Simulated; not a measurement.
# NaH: the effect of functional

The system is NaH.

```
CELL_PARAMETERS angstrom
0.00000 2.48786 2.48786
2.48786 0.00000 2.48786
2.48786 2.48786 0.00000
ATOMIC_POSITIONS crystal
Na 0.00000 0.00000 0.00000
H 0.50000 0.50000 0.50000
```

The cell isn't the ideal one: volume scaled by 1.06.

Alike in all runs:

* Program: an electronic-structure code
* Task: single point
* Potentials or basis: all-electron LAPW, scalar-relativistic
* Basis error allowed: 0.001 eV/atom
* k mesh: 9 × 9 × 9
* Occupations: fermi-dirac, width 0.05 eV
* Spin: no spin polarisation

| functional | cutoff | gap on the mesh (eV) | pressure (GPa) |
| --- | --- | --- | --- |
| LDA | 145 eV (chosen from the basis error) | 3.57 | -3.5 |
| PBEsol | 145 eV (chosen from the basis error) | 3.72 | -2.2 |
| r2SCAN | 147 eV (chosen from the basis error) | ? | ? |

**Question.** What does the run with functional r2SCAN give?

**Answer.** gap on the mesh 4.49 eV; pressure -2.2 GPa.

Caveats: an odd mesh through Γ misses points on the zone boundary, where band edges often lie.

Runs at the PBE level aren't shown here.

Wall time of the runs with 2 atoms in the input: LDA single point, 1.2 s; PBEsol single point, 1.6 s; r2SCAN single point, 1.7 s. They ran on one thread of Intel Xeon 6975P-C (Granite Rapids). The times give a sense of scale, and aren't a controlled comparison. The hosts were shared with other jobs. The program was a development build.
